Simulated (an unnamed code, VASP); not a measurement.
# Si53PtN72 (Pt_Si) in two plane-wave programs

Wanted: the spread between two codes on one cell, functional and k mesh. Of the first pair: The structure shown is the start of the unnamed-code relaxation below; VASP solves that cell, so the two are compared at the walk's first step.

Program: the unnamed code. Level of theory: plane waves, with VASP 6.6.1 beside it; PBEsol. Results are calculated unless marked as measured.

### 1. The structure

The cell holds 126 atoms: 53 Si, 72 N and 1 Pt. Its edges and angles: a = 13.206 Å, b = 13.206 Å, c = 8.731 Å, α = 90.0°, β = 90.0°, γ = 120.0°. It derives from Si3N4 (Si3N4 (P6_3/m)). Nearest the centre at fractional (0.353, 0.473, 0.583): Pt126 at 0.05 Å, N88 at 1.72 Å, N84 at 1.73 Å, N112 at 1.76 Å, N79 at 1.77 Å, Si2 at 2.88 Å, Si37 at 2.93 Å, Si31 at 3.03 Å. The cell carries charge +1.

### 2. The unnamed code: relaxation, PBEsol

The unnamed code runs on its PAW soft_1 files.

The two programs are compared at the cell with which this relaxation starts, whose forces are those of its first step.

The input, input.yaml:

```yaml
crystal:
  lattice:
    - [11.43668588, 6.60297367, 0.0]
    - [-11.43668588, 6.60297367, 0.0]
    - [0.0, 0.0, 2.91025578]
  atoms:
    - { symbol: Si, position: [0.01950046, 0.80655545, 0.75] }
    - { symbol: Si, position: [0.3528338, 0.47322211, 0.75] }
    - { symbol: Si, position: [0.68616713, 0.13988878, 0.75] }
    - { symbol: Si, position: [0.21294502, 0.01950046, 0.25] }
    - { symbol: Si, position: [0.54627835, 0.68616713, 0.25] }
    - { symbol: Si, position: [0.87961168, 0.3528338, 0.25] }
    - { symbol: Si, position: [0.13988878, 0.45372165, 0.25] }
    - { symbol: Si, position: [0.47322211, 0.12038832, 0.25] }
    - { symbol: Si, position: [0.80655545, 0.78705498, 0.25] }
    - { symbol: Si, position: [0.19344455, 0.21294502, 0.75] }
    - { symbol: Si, position: [0.52677789, 0.87961168, 0.75] }
    - { symbol: Si, position: [0.86011122, 0.54627835, 0.75] }
    - { symbol: Si, position: [0.12038832, 0.6471662, 0.75] }
    - { symbol: Si, position: [0.45372165, 0.31383287, 0.75] }
    - { symbol: Si, position: [0.78705498, 0.98049954, 0.75] }
    - { symbol: Si, position: [0.31383287, 0.86011122, 0.25] }
    - { symbol: Si, position: [0.6471662, 0.52677789, 0.25] }
    - { symbol: Si, position: [0.98049954, 0.19344455, 0.25] }
    - { symbol: "N", position: [0.0, 0.66666667, 0.75] }
    - { symbol: "N", position: [0.33333333, 0.33333333, 0.75] }
    - { symbol: "N", position: [0.66666667, 0.0, 0.75] }
    - { symbol: "N", position: [0.0, 0.33333333, 0.25] }
    - { symbol: "N", position: [0.33333333, 0.0, 0.25] }
    - { symbol: "N", position: [0.66666667, 0.66666667, 0.25] }
    - { symbol: "N", position: [0.21345843, 0.45653274, 0.75] }
    - { symbol: "N", position: [0.54679176, 0.12319941, 0.75] }
    - { symbol: "N", position: [0.8801251, 0.78986608, 0.75] }
    - { symbol: "N", position: [0.09025902, 0.8801251, 0.25] }
    - { symbol: "N", position: [0.42359235, 0.54679176, 0.25] }
    - { symbol: "N", position: [0.75692569, 0.21345843, 0.25] }
    - { symbol: "N", position: [0.12319941, 0.57640765, 0.25] }
    - { symbol: "N", position: [0.45653274, 0.24307431, 0.25] }
    - { symbol: "N", position: [0.78986608, 0.90974098, 0.25] }
    - { symbol: "N", position: [0.21013392, 0.09025902, 0.75] }
    - { symbol: "N", position: [0.54346726, 0.75692569, 0.75] }
    - { symbol: "N", position: [0.87680059, 0.42359235, 0.75] }
    - { symbol: "N", position: [0.1198749, 0.21013392, 0.25] }
    - { symbol: "N", position: [0.45320824, 0.87680059, 0.25] }
    - { symbol: "N", position: [0.78654157, 0.54346726, 0.25] }
    - { symbol: "N", position: [0.24307431, 0.78654157, 0.75] }
    - { symbol: "N", position: [0.57640765, 0.45320824, 0.75] }
    - { symbol: "N", position: [0.90974098, 0.1198749, 0.75] }
  supercell: [1, 1, 3]
  defects: [{ substitution: { at: 43, symbol: Pt } }]
total_charge: 1
basis:
  ecutwfc: 420
  xc_grid: 2
hamiltonian:
  xc: pbesol
  pseudopotentials: { kind: paw, paw: { folder: soft_1 }, xc_functional: pbe }
kpoints:
  mp_grid: { grid: [1, 1, 1], shift: [0.25, 0.25, 0.25] }
magnetization:
  spin_polarized: true
  initial_magnetization: 1
  spin_locking: { lock_magnetization: hard }
scf:
  occupations: { method: fixed }
  max_iter: 80
output:
  forces: true
  charged_corrections: { epsilon: [4.29, 4.29, 4.37], static_epsilon: [8.29, 8.29, 8.25] }
relax:
  f_tol: 0.02
  max_steps: 80
  random_displacement: { amplitude: 0.05, seed: 7482 }
checkpoint:
  write: "../qp1_M1.relax.run"
  compress: false
  write_wavefunctions: true
  write_every: 100000
```

On the command line:

```console
$ dft run input.yaml --threads 4 --pin off --max-ram 15073MiB --backend cpu --events-out ev --progress --plain --runs-dir out
```

Numbers of over 12 decimals in the logs are rounded to 6 here.

The program printed:

```text
Engine: dft, aarch64-unknown-linux-gnu
Pseudopotentials: kind: paw
Pseudopotential: Si, paw, valence charge 4, recommended cutoff 420 eV (normal), soft_1/Si.paw
Pseudopotential: N, paw, valence charge 5, recommended cutoff 420 eV (normal), soft_1/N.paw
Pseudopotential: Pt, paw, valence charge 18, recommended cutoff 420 eV (normal), soft_1/Pt.paw
Functional definition: PBEsol
  exchange = pbesol_x
  correlation = pbesol_c
Crystal: 126 atoms, lattice volume = 1318.628 Å³
Basis set: ecut = 420 eV, 25805 PW (Γ), exchange–correlation on 180×180×120 points (8 copies of the dense FFT grid, shifted against one another)
Bands: 421, of which v1, the nominal top of the filled ones, is band 295 counted from 1 (294 counted from 0)
Symmetry: 1 space group operations
k-points: 1
Non-local potential: Si, projectors of the file, l = 0: 2, l = 1: 2, l = 2: 1
Non-local potential: N, projectors of the file, l = 0: 2, l = 1: 2, l = 2: 1
Non-local potential: Pt, projectors of the file, l = 0: 3, l = 1: 2, l = 2: 2, l = 3: 1
PAW form: soft (Blöchl's): semilocal exchange-correlation on the pseudo side does not see the compensation charge
PAW frozen core: Si, regenerated for the run's functional, and the local potential with it (the file was generated under x = pbe(κ = 0.804, μ = 0.219515), c = pbe(β = 0.066725))
PAW frozen core: N, regenerated for the run's functional, and the local potential with it (the file was generated under x = pbe(κ = 0.804, μ = 0.219515), c = pbe(β = 0.066725))
PAW frozen core: Pt, regenerated for the run's functional, and the local potential with it (the file was generated under x = pbe(κ = 0.804, μ = 0.219515), c = pbe(β = 0.066725))
PAW one-centre angular grid: Si, 110 points (default); XC on 64 Gauss nodes
PAW one-centre angular grid: N, 110 points (default); XC on 64 Gauss nodes
PAW one-centre angular grid: Pt, 590 points (default); XC on 64 Gauss nodes
Initial density: superposition of atomic densities (chi_scale 0.1, normalization cell, long waves kept (reshape's long-wave potential 0.16 eV rms))
Starting moments: Σ|m| = 1 μB on 126 of 126 sites
Initial wavefunctions: pseudopotential atomic-orbital guess
Functional: x = pbesol(κ = 0.804, μ = 0.123457), c = pbesol(β = 0.046)
SCF iter   1: F=—  HF=-72826.020110 eV  |F-HF|=—  |Δ(HF+E_count)|=         —  Δρ=7.76e-2 (↑7.62e-2 ↓7.76e-2)  dr2=3.43e2  dr2_m=1.47e-1  M=1.000 μB ∫|m|=1.019 μB  β_m=0.30  ethr=3.10e-3  ⟨swp⟩=6.0  Hψ=3334  notcnv=0  defer=246
preconditioner: auto → Resta (q_TF=auto, 2.385 Å⁻¹)  ε∞=3.6  [insulator: Δε(μ)=0.414 eV  Ē_g=15.278 eV  n_scr=282 (ndim 8)  ℏωp=24.6 eV  f_vac=0.011  ε∞_Penn≈3.6]
spin=Collinear: Resta preconditioning applied to the charge; magnetization (m = ρ↑ − ρ↓) channel mixes plain (no charge-response kernel on spin).
SCF iter   2: F=—  HF=-72744.470506 eV  |F-HF|=—  |Δ(HF+E_count)|=    8.15e1  Δρ=3.91e-2 (↑3.87e-2 ↓3.91e-2)  dr2=8.33e1  dr2_m=9.62e-2  M=1.000 μB ∫|m|=1.023 μB  β_m=0.43  ethr=3.10e-3  ⟨swp⟩=5.0  Hψ=1467  notcnv=0  defer=249
SCF iter   3: F=—  HF=-72721.764219 eV  |F-HF|=—  |Δ(HF+E_count)|=    2.27e1  Δρ=1.48e-2 (↑1.48e-2 ↓1.48e-2)  dr2=5.75e0  dr2_m=1.30e-2  M=1.000 μB ∫|m|=1.030 μB  β_m=0.64  ethr=3.10e-3  ⟨swp⟩=3.0  Hψ=1430  notcnv=0  defer=249
SCF iter   4: F=—  HF=-72720.932508 eV  |F-HF|=—  |Δ(HF+E_count)|=   8.32e-1  Δρ=4.22e-3 (↑4.16e-3 ↓4.22e-3)  dr2=1.16e0  dr2_m=2.07e-3  M=1.000 μB ∫|m|=1.051 μB  β_m=0.58  ethr=9.77e-4  ⟨swp⟩=3.0  Hψ=1443  notcnv=0  defer=249
SCF iter   5: F=—  HF=-72720.758743 eV  |F-HF|=—  |Δ(HF+E_count)|=   1.74e-1  Δρ=1.11e-3 (↑1.08e-3 ↓1.11e-3)  dr2=8.39e-2  dr2_m=2.16e-4  M=1.000 μB ∫|m|=1.056 μB  β_m=0.68  ethr=1.96e-4  ⟨swp⟩=3.0  Hψ=1196  notcnv=0  defer=249
SCF iter   6: F=—  HF=-72720.775514 eV  |F-HF|=—  |Δ(HF+E_count)|=   1.68e-2  Δρ=5.74e-4 (↑5.74e-4 ↓5.62e-4)  dr2=2.10e-2  dr2_m=1.76e-5  M=1.000 μB ∫|m|=1.060 μB  β_m=0.75  ethr=1.42e-5  ⟨swp⟩=3.0  Hψ=1189  notcnv=0  defer=249
SCF iter   7: F=—  HF=-72720.786022 eV  |F-HF|=—  |Δ(HF+E_count)|=   1.05e-2  Δρ=3.25e-4 (↑3.18e-4 ↓3.25e-4)  dr2=6.22e-3  dr2_m=3.80e-5  M=1.000 μB ∫|m|=1.059 μB  β_m=0.68  ethr=3.57e-6  ⟨swp⟩=3.0  Hψ=1195  notcnv=0  defer=249
SCF iter   8: F=—  HF=-72720.786275 eV  |F-HF|=—  |Δ(HF+E_count)|=   2.53e-4  Δρ=8.03e-5 (↑8.00e-5 ↓8.03e-5)  dr2=4.67e-4  dr2_m=3.89e-6  M=1.000 μB ∫|m|=1.060 μB  β_m=0.84  ethr=1.06e-6  ⟨swp⟩=2.0  Hψ=1427  notcnv=0  defer=249
SCF iter   9: F=—  HF=-72720.787134 eV  |F-HF|=—  |Δ(HF+E_count)|=   8.59e-4  Δρ=5.11e-5 (↑5.04e-5 ↓5.11e-5)  dr2=1.55e-4  dr2_m=1.09e-6  M=1.000 μB ∫|m|=1.060 μB  β_m=0.75  ethr=7.94e-8  ⟨swp⟩=2.0  Hψ=1189  notcnv=0  defer=249
SCF iter  10: F=—  HF=-72720.787175 eV  |F-HF|=—  |Δ(HF+E_count)|=   4.13e-5  Δρ=2.04e-5 (↑2.04e-5 ↓1.83e-5)  dr2=2.21e-5  dr2_m=4.23e-7  M=1.000 μB ∫|m|=1.059 μB  β_m=0.75  ethr=2.63e-8  ⟨swp⟩=2.0  Hψ=1181  notcnv=0  defer=249
[...]
- { symbol: N, position: [0.334350, 0.336589, 0.254593] }
    - { symbol: N, position: [0.667936, 0.00240245, 0.250039] }
    - { symbol: N, position: [-0.00141509, 0.332759, 0.083298] }
    - { symbol: N, position: [0.332873, -5.783803314374225e-5, 0.083267] }
    - { symbol: N, position: [0.667245, 0.668196, 0.083304] }
    - { symbol: N, position: [0.210936, 0.453318, 0.248351] }
    - { symbol: N, position: [0.546764, 0.121838, 0.248725] }
    - { symbol: N, position: [0.880591, 0.789781, 0.249623] }
    - { symbol: N, position: [0.090553, 0.879371, 0.083294] }
    - { symbol: N, position: [0.423661, 0.551462, 0.083376] }
    - { symbol: N, position: [0.756629, 0.215307, 0.083277] }
    - { symbol: N, position: [0.122164, 0.575470, 0.083340] }
    - { symbol: N, position: [0.456696, 0.244033, 0.083221] }
    - { symbol: N, position: [0.791604, 0.911198, 0.083302] }
    - { symbol: N, position: [0.211652, 0.091183, 0.250484] }
    - { symbol: N, position: [0.551013, 0.765207, 0.247350] }
    - { symbol: N, position: [0.876542, 0.423896, 0.250265] }
    - { symbol: N, position: [0.120655, 0.210644, 0.083261] }
    - { symbol: N, position: [0.452667, 0.878151, 0.083323] }
    - { symbol: N, position: [0.784157, 0.541865, 0.083272] }
    - { symbol: N, position: [0.241882, 0.785278, 0.249868] }
    - { symbol: N, position: [0.574259, 0.455555, 0.249780] }
    - { symbol: N, position: [0.909021, 0.120656, 0.249268] }
    - { symbol: Si, position: [0.020318, 0.805371, 0.583301] }
    - { symbol: Pt, position: [0.372065, 0.462762, 0.583517] }
    - { symbol: Si, position: [0.687606, 0.141985, 0.583278] }
    - { symbol: Si, position: [0.211549, 0.015659, 0.414457] }
    - { symbol: Si, position: [0.554191, 0.697619, 0.415332] }
    - { symbol: Si, position: [0.880411, 0.353933, 0.416636] }
    - { symbol: Si, position: [0.141328, 0.452442, 0.416426] }
    - { symbol: Si, position: [0.473537, 0.116773, 0.415201] }
    - { symbol: Si, position: [0.809669, 0.789832, 0.416775] }
    - { symbol: Si, position: [0.178325, 0.195848, 0.583240] }
    - { symbol: Si, position: [0.527968, 0.883625, 0.583326] }
    - { symbol: Si, position: [0.858505, 0.545267, 0.583275] }
    - { symbol: Si, position: [0.119761, 0.645441, 0.583337] }
    - { symbol: Si, position: [0.456440, 0.304280, 0.583209] }
    - { symbol: Si, position: [0.786777, 0.981107, 0.583295] }
    - { symbol: Si, position: [0.312906, 0.858311, 0.416539] }
    - { symbol: Si, position: [0.644829, 0.529867, 0.414586] }
    - { symbol: Si, position: [0.978546, 0.193264, 0.415885] }
    - { symbol: N, position: [-0.00131416, 0.664726, 0.583327] }
[...]
- { symbol: Si, position: [0.019088, 0.804659, 0.917549] }
    - { symbol: Si, position: [0.352129, 0.477744, 0.918591] }
    - { symbol: Si, position: [0.687401, 0.141801, 0.916918] }
    - { symbol: Si, position: [0.211557, 0.015669, 0.752092] }
    - { symbol: Si, position: [0.554195, 0.697676, 0.751379] }
    - { symbol: Si, position: [0.880421, 0.353939, 0.749913] }
    - { symbol: Si, position: [0.141312, 0.452467, 0.750300] }
[...]
- { symbol: Si, position: [0.527815, 0.883652, 0.917590] }
    - { symbol: Si, position: [0.857423, 0.544611, 0.916045] }
    - { symbol: Si, position: [0.119332, 0.645486, 0.916189] }
    - { symbol: Si, position: [0.453925, 0.314998, 0.917146] }
    - { symbol: Si, position: [0.787047, 0.981154, 0.917090] }
    - { symbol: Si, position: [0.312916, 0.858317, 0.750100] }
    - { symbol: Si, position: [0.644831, 0.529859, 0.751958] }
    - { symbol: Si, position: [0.978558, 0.193259, 0.750663] }
[...]
- { symbol: N, position: [0.551175, 0.765326, 0.919388] }
    - { symbol: N, position: [0.876572, 0.423915, 0.916297] }
    - { symbol: N, position: [0.116183, 0.205289, 0.751209] }
    - { symbol: N, position: [0.453501, 0.878023, 0.750300] }
    - { symbol: N, position: [0.781013, 0.539362, 0.747934] }
    - { symbol: N, position: [0.241870, 0.785277, 0.916765] }
    - { symbol: N, position: [0.574264, 0.455552, 0.916753] }
    - { symbol: N, position: [0.909031, 0.120648, 0.917279] }
```

Elapsed: 15 min, on 4 threads of Arm Neoverse V1, shared host; peak memory 5.7 GiB.

Reading the cycles: dr2 is the Hartree energy of the density residual (eV), the measure of convergence; HF is the Harris–Foulkes estimate of the energy, which meets the free energy F at convergence.

### 3. VASP: single point, PBEsol, start cell, pair 1

The same cell, functional and mesh now go to VASP, with its own data sets.

Lines of VASP's logs that name or quote its potential files are left out.

The input, INCAR:

```
SYSTEM = Si53PtN72
PREC = Accurate
ENCUT = 520
EDIFF = 1E-06
NELM = 200
ISMEAR = 0
SIGMA = 0.01
LREAL = Auto
ALGO = Normal
GGA = PS
NELECT = 581
NBANDS = 384
ISPIN = 2
MAGMOM = 0 0 0 0 0 0 0 0 -0 0 0 0 0 0 -0 0 -0 -0 0 0 0 0 0 0 -0 -0 0 -0 0 0 0 -0 0 -0 -0 0 0 0 0 0 0 0 -0 -0 0 0 0 0 0 -0 0 -0 -0 0 0 0 0 0 0 0 -0 0 0 -0 0 0 0 0 0 0.02 0 0 -0 0 -0 0 0 0 0.06 -0 0.01 0 -0 0.08 0 0 0 0.08 0 0 -0 0 0.02 0 0 0 0 0 0 0.01 0 0 0 0 0.01 -0 -0 0 -0 0 0 0.08 0 0 -0 0 0 0.02 0 0 0 0 -0 0 0 0.21
LASPH = .TRUE.
LMAXMIX = 4
LORBIT = 11
LWAVE = .FALSE.
LCHARG = .FALSE.
ISIF = 2
ISYM = 0
NUPDOWN = 1
GGA_COMPAT = .FALSE.
NCORE = 4
```

The input, POSCAR:

```
Si53PtN72
1.0
   11.4366858822      6.6029736727      0.0000000000
  -11.4366858822      6.6029736727      0.0000000000
    0.0000000000      0.0000000000      8.7307673276
Si N Pt
53 72 1
Direct
    0.0162013803      0.8026786074      0.2483353317
    0.3556472911      0.4762875722      0.2535943196
[... 7 atom lines left out ...]
    0.1920705998      0.2153970252      0.2526485837
[... 3 atom lines left out ...]
    0.4578137287      0.3165378367      0.2482475960
[... 7 atom lines left out ...]
    0.5477231300      0.6900691747      0.4191334922
[... 1 atom line left out ...]
    0.1417023280      0.4576302146      0.4141097643
[... 2 atom lines left out ...]
    0.1933878026      0.2092694139      0.5817978889
    0.5263752145      0.8831762181      0.5836017396
[... 1 atom line left out ...]
    0.1195428438      0.6441623063      0.5792926109
    0.4518694040      0.3102582750      0.5866290794
[... 2 atom lines left out ...]
    0.6471213782      0.5305084876      0.4174205844
    0.9774740224      0.1946242448      0.4173770601
[... 1 atom line left out ...]
    0.3564139650      0.4733067444      0.9187035571
[... 2 atom lines left out ...]
    0.5448225837      0.6855470048      0.7553976360
[... 1 atom line left out ...]
    0.1415007944      0.4577473922      0.7478504185
[... 2 atom lines left out ...]
    0.1975004730      0.2156539837      0.9185396540
[... 3 atom lines left out ...]
    0.4565498155      0.3167023967      0.9204383416
[... 2 atom lines left out ...]
    0.6477556232      0.5304895714      0.7476571938
    0.9800076391      0.1964097426      0.7529649747
[... 1 atom line left out ...]
    0.3297589043      0.3329164624      0.2525647423
[... 4 atom lines left out ...]
    0.2158863589      0.4608802347      0.2504658431
[... 3 atom lines left out ...]
    0.4262074614      0.5476804138      0.0878787592
[... 5 atom lines left out ...]
    0.5442563329      0.7541456334      0.2529446631
[... 5 atom lines left out ...]
    0.5733602039      0.4498966399      0.2469099129
[... 2 atom lines left out ...]
    0.3331808382      0.3304275930      0.5795333686
[... 1 atom line left out ...]
    0.0025043284      0.3375288311      0.4151783989
[... 1 atom line left out ...]
    0.6623637854      0.6639924041      0.4160330775
    0.2146558164      0.4568745001      0.5888275116
[... 3 atom lines left out ...]
    0.4204641452      0.5427102237      0.4154395443
[... 1 atom line left out ...]
    0.1248287696      0.5741251001      0.4191755275
    0.4572740987      0.2398057669      0.4154201875
[... 1 atom line left out ...]
    0.2061555627      0.0896911417      0.5823248758
    0.5434561076      0.7604859383      0.5852585241
[... 1 atom line left out ...]
    0.1206704358      0.2072269794      0.4140734559
[... 3 atom lines left out ...]
    0.5768029156      0.4507492656      0.5792858531
[... 2 atom lines left out ...]
    0.3362016046      0.3376194979      0.9169318915
[... 1 atom line left out ...]
    0.9969325345      0.3336988005      0.7471019162
[... 1 atom line left out ...]
    0.6645775977      0.6667833066      0.7452858100
    0.2128735894      0.4543750198      0.9215910467
[... 3 atom lines left out ...]
    0.4261649277      0.5510949131      0.7492137580
[... 1 atom line left out ...]
    0.1242353954      0.5776945577      0.7445591843
    0.4524691618      0.2404666617      0.7519246309
[... 2 atom lines left out ...]
    0.5434308462      0.7531837436      0.9156322348
[... 1 atom line left out ...]
    0.1204467626      0.2069816215      0.7477219075
[... 3 atom lines left out ...]
    0.5772268733      0.4504975030      0.9136057234
[... 1 atom line left out ...]
    0.3508381658      0.4706080899      0.5878040048
```

The input, KPOINTS:

```
Points of the shifted mesh
1
Reciprocal
 0.2500000000  0.2500000000  0.2500000000 1
```

The projector-augmented-wave data sets are Si, N and Pt (PBE family, release 64).

On the command line:

```console
$ mpirun -np 16 vasp_std
```

The program printed:

```text
[banner, memory and clock lines left out]
running   16 mpi-ranks, on    1 nodes
[...]
|                                                                             |
|               ----> ADVICE to this user running VASP <----                  |
|                                                                             |
|     You enforced a specific xc type in the INCAR file but a different       |
|     [... a line on the potential file left out ...]
|     I HOPE YOU KNOW WHAT YOU ARE DOING!                                     |
|                                                                             |

 LDA part: xc-table for (Slater+PW92), standard interpolation
 POSCAR, INCAR and KPOINTS ok, starting setup
[...]
entering main loop
       N       E                     dE             d eps       ncg     rms          rms(c)
DAV:   1     0.277855096137E+04    0.27786E+04   -0.28737E+05  1544   0.140E+03
DAV:   2    -0.943021549541E+03   -0.37216E+04   -0.35733E+04  1872   0.303E+02
DAV:   3    -0.121704272691E+04   -0.27402E+03   -0.27166E+03  1864   0.842E+01
DAV:   4    -0.122334144189E+04   -0.62987E+01   -0.62689E+01  1912   0.130E+01
DAV:   5    -0.122351216510E+04   -0.17072E+00   -0.17038E+00  1896   0.207E+00BRMIX: very serious problems
 the old and the new charge density differ
 old charge density:   582.00000 new  581.00000
    0.106E+02
DAV:   6    -0.107857080500E+04    0.14494E+03   -0.54388E+02  1784   0.346E+01    0.504E+01
DAV:   7    -0.107695924688E+04    0.16116E+01   -0.52349E+01  1832   0.129E+01    0.273E+01
DAV:   8    -0.107568754721E+04    0.12717E+01   -0.37972E+00  1800   0.502E+00    0.168E+01
DAV:   9    -0.107549523175E+04    0.19232E+00   -0.85524E-01  1872   0.166E+00    0.489E+00
[...]
DAV:  19    -0.107545706976E+04   -0.12479E-04   -0.82931E-06  1544   0.420E-03    0.538E-03
DAV:  20    -0.107545707265E+04   -0.28909E-05   -0.28695E-06  1480   0.246E-03    0.213E-03
DAV:  21    -0.107545707291E+04   -0.26049E-06   -0.39285E-07  1192   0.105E-03
   1 F= -.10754571E+04 E0= -.10754571E+04  d E =-.126800E-13  mag=     1.0000
```

Parts of OUTCAR (step 3):

```text
 magnetization (x)
# of ion       s       p       d       tot
------------------------------------------
    1        0.000   0.000   0.000   0.000
    2        0.004   0.009   0.000   0.013
    3        0.000   0.000   0.000   0.000
    4        0.000  -0.000   0.000   0.000
    5       -0.000  -0.000   0.000  -0.000
    6        0.000  -0.000   0.000  -0.000
[...]
124       -0.000   0.000   0.000   0.000
  125        0.000   0.000   0.000   0.000
  126        0.001   0.104   0.275   0.380
--------------------------------------------------
tot          0.038   0.415   0.275   0.728
```

The run ends at a pressure of 2.75 GPa, with forces up to 8.7 eV/Å.

(Part 1 of 2 ends here.)

[Lines on the potential files, build, host, timing and source positions are cut from VASP's logs without a mark.]

[Logs are printed without paths, hosts, clocks, repeated set-up lines and the standing remarks that a program may print on its own settings, such as how far it seeks lower states.]

[Hosts, paths, dates, database ids (printed as entryN), source tags and the programs' standing remarks are cut or masked in the printed files.]

[VASP runs that did not converge can be left out without a line of their own.]
